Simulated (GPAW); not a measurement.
The system is Al3Cu2.

```xyz
5
Lattice="4.0920 0.0000 0.0000 -2.0460 3.5437 0.0000 0.0000 0.0000 4.9928" Properties=species:S:1:pos:R:3 pbc="T T T"
Cu    2.0460    1.1812    0.8013
Cu    0.0000    2.3625    4.1915
Al    2.0460    1.1812    3.2457
Al    0.0000    2.3625    1.7471
Al    0.0000    0.0000    0.0000
```

The cell comes from a database or a generator and needn't be the stable form of this composition.

* Program: GPAW 26.7.0
* Task: relaxation of cell and atoms
* Functional: PBEsol
* Dispersion: D3(BJ)+ATM
* Potentials or basis: PAW data sets generated in the run's folder for this functional
* Cutoff: 600 eV
* Basis: pw
* k mesh: 6 × 6 × 4
* Occupations: fermi-dirac, width 0.05 eV
* Spin: no spin polarisation

At the start: pressure -2.6 GPa; volume 14.48 Å³/atom.

Problem. How do energy, volume and symmetry change on relaxing?

Solution. Over 6 steps the energy falls by 3.1 meV/atom and the volume is 14.15 Å³/atom (-2.3 %); space group P-3m1 (No. 164, to 0.05 Å).

The path:
| step | energy change (eV) | largest force (eV/Å) | pressure (GPa) | volume (Å³) |
| --- | --- | --- | --- | --- |
| 1 | 0.0000 | 0.0499 | -2.62 | 72.40 |
| 2 | -0.0025 | 0.0441 | -2.40 | 72.25 |
| 3 | -0.0151 | 0.0383 | 0.13 | 70.67 |
| 4 | -0.0152 | 0.0297 | 0.03 | 70.72 |
| 5 | -0.0152 | 0.0126 | -0.03 | 70.76 |
| 6 | -0.0153 | 0.0049 | -0.02 | 70.75 |

Final structure:
```cif
data_structure
_symmetry_space_group_name_H-M 'P 1'
_symmetry_Int_Tables_number 1
_cell_length_a 4.0544
_cell_length_b 4.0544
_cell_length_c 4.9700
_cell_angle_alpha 90.000
_cell_angle_beta 90.000
_cell_angle_gamma 120.000
_cell_volume 70.75
loop_
_atom_site_label
_atom_site_type_symbol
_atom_site_fract_x
_atom_site_fract_y
_atom_site_fract_z
_atom_site_occupancy
Cu1 Cu 0.66667 0.33333 0.15915 1
Cu2 Cu 0.33333 0.66667 0.84085 1
Al1 Al 0.66667 0.33333 0.64915 1
Al2 Al 0.33333 0.66667 0.35085 1
Al3 Al 0.00000 0.00000 0.00000 1
```

Caveat: with this Cu data set, volumes or pressures lay over 1.5 % or 2 GPa off other programs in two to four cells of ten; the real-space grid changes only in steps as the cell moves; pairwise dispersion overbinds metals, which lowers pressure and volume.

The GPAW run behind this (5 atoms in its input) needed 3 min of wall time on one thread of Arm Neoverse V2. The host was shared with other jobs.
